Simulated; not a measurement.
Ra: single point with PBE

The system is Ra.

```
CELL_PARAMETERS angstrom
-2.57400 2.57400 2.57400
2.57400 -2.57400 2.57400
2.57400 2.57400 -2.57400
ATOMIC_POSITIONS crystal
Ra 0.00000 0.00000 0.00000
```

- Program: an electronic-structure code
- Task: single point
- Functional: PBE
- Potentials or basis: all-electron LAPW, scalar-relativistic
- Cutoff: 72 eV (chosen from the basis error)
- Basis error allowed: 0.001 eV/atom
- k mesh: 7 × 7 × 7
- Occupations: fermi-dirac, width 0.05 eV
- Spin: no spin polarisation

The pressure is 0.4 GPa and the band gap on the k mesh is none (metal or under the smearing width).

Levels at points of the mesh, in eV from the Fermi level:
```tsv
k point	band 6	band 7	band 8	band 9	band 10	band 11	band 12	band 13	band 14
(0.00, 0.00, 0.00)	-30.78	-12.28	-12.28	-12.28	-3.11	2.17	2.17	2.17	3.69
```

Run time: 1.1 s on 1 thread of Intel(R) Xeon(R) 6975P-C (Granite Rapids), with other jobs on the host, peak memory 0.25 GiB.

Caveat: spin-orbit coupling is left out, which moves the levels of the heavy elements.
